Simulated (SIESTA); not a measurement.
The system is CaZn.

```xyz
2
Lattice="3.9182 0.0000 0.0000 -1.9591 3.3932 0.0000 0.0000 0.0000 4.3306" Properties=species:S:1:pos:R:3 pbc="T T T"
Zn    1.9591    1.1311    2.1653
Ca    0.0000    0.0000    0.0000
```

The cell comes from a database or a generator and needn't be the stable form of this composition.

- Program: SIESTA 5.4.2
- Task: single point
- Functional: PBE
- Potentials or basis: PseudoDojo 0.4 standard (PBE files)
- Basis: DZP (energy shift 0.003 Ry; two zetas on semicore shells; d shell added on Ca)
- Grid cutoff: 800 Ry
- Energy shift: 0.003 Ry
- k mesh: 8 × 8 × 6
- Occupations: fermi-dirac, width 0.05 eV
- Spin: no spin polarisation

On this cell: pressure -1.0 GPa; largest force under 0.003 eV/Å; band gap on the k mesh none (metal or under the smearing width).

The same run follows on a disturbed copy (atoms moved at random, drawn with an rms of 0.05 Å):

```
CELL_PARAMETERS angstrom
3.91817 0.00000 0.00000
-1.95909 3.39323 0.00000
0.00000 0.00000 4.33063
ATOMIC_POSITIONS crystal
Zn 0.67775 0.34836 0.49861
Ca 0.01683 0.01014 0.00393
```

Question: What does the disturbed cell give?

Answer: The energy (extrapolated to zero smearing) moves by +0.9 meV/atom; pressure -0.9 GPa; largest force 0.090 eV/Å; band gap on the k mesh none (metal or under the smearing width).

Forces in eV/Å, atoms in the order of the input:
```
Zn   0.058 -0.029  0.063
Ca  -0.057  0.029 -0.064
```

Stress tensor (GPa, compression positive):
```
-0.72  0.23  0.02
 0.23 -0.48 -0.01
 0.02 -0.01 -1.60
```

Caveats: short orbitals over semicore shells can move pressures by several GPa; the valence orbitals were made in a potential fitted to the semicore shell under them, which widens gaps by tenths of an eV or more; the basis of atomic orbitals isn't converged, which shifts pressures, moduli and gaps.

Run times: two timed runs behind this (PBE single point; inputs of 2 atoms) took 33 s of wall time each, on one thread of Arm Neoverse V2. Launch command: `siesta CaZn.fdf > CaZn.out 2>&1`. The hosts were shared with other jobs, which can slow a run.
